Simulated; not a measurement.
Here is a calculation.

input.yaml

```yaml
crystal:
  lattice:
    - [3.864, 0.0, 0.0]
    - [0.0, 3.864, 0.0]
    - [0.0, 0.0, 3.864]
  atoms:
    - { symbol: Pt, position: [0.5, 0.5, 0.0] }
    - { symbol: Pt, position: [0.5, 0.0, 0.5] }
    - { symbol: Pt, position: [0.0, 0.5, 0.5] }
    - { symbol: Fe, position: [0.0, 0.0, 0.0], spin: 3.0 }
hamiltonian:
  xc: hf
  pseudopotentials: { kind: paw }
magnetization:
  spin_polarized: true
kpoints:
  mp_grid: { grid: [4, 4, 4] }
scf:
  occupations: { method: fermi_dirac, width: 0.05 }
output:
  forces: true
  stress: true
  eigenvalues: true
  write_density: true
  write_potential: true
  elf: true
  volumetric_format: npy
```

Potentials or basis: built-in PAW.

Run with:

```console
$ dft run input.yaml --threads 2 --pin off --max-ram 5632MiB --backend cpu --events-out ev --progress --plain --runs-dir out
```

Question: What does it give for the pressure?

Answer: 21.4 GPa.

Question: Estimate the site moments.

Answer: Pt +0.25; Fe +4.50 μB.

Caveat: the k mesh is coarse (spacing up to 0.41 Å⁻¹), so the values aren't converged, least of all with exact exchange; the magnetic or orbital state may not be the lowest; so large a pressure means that the cell lies far from this level's equilibrium, or that cutoff or potentials fall short; the pressure holds a Pulay correction of +0.5 GPa for the finite cutoff; the PAW data sets come from PBE, with cores solved anew for the run's functional, which leaves a small shift of forces and pressure; the thresholds are loose for stress. The run has no spin-orbit coupling, so splittings on Pt are missing.

Cost: the HF single point behind this (4 atoms in its input) took 50 s on 2 threads of AMD EPYC 9R45 (Zen 5), with a peak memory of 1.1 GiB. The host was shared, so the time is rough. The program was a development build.
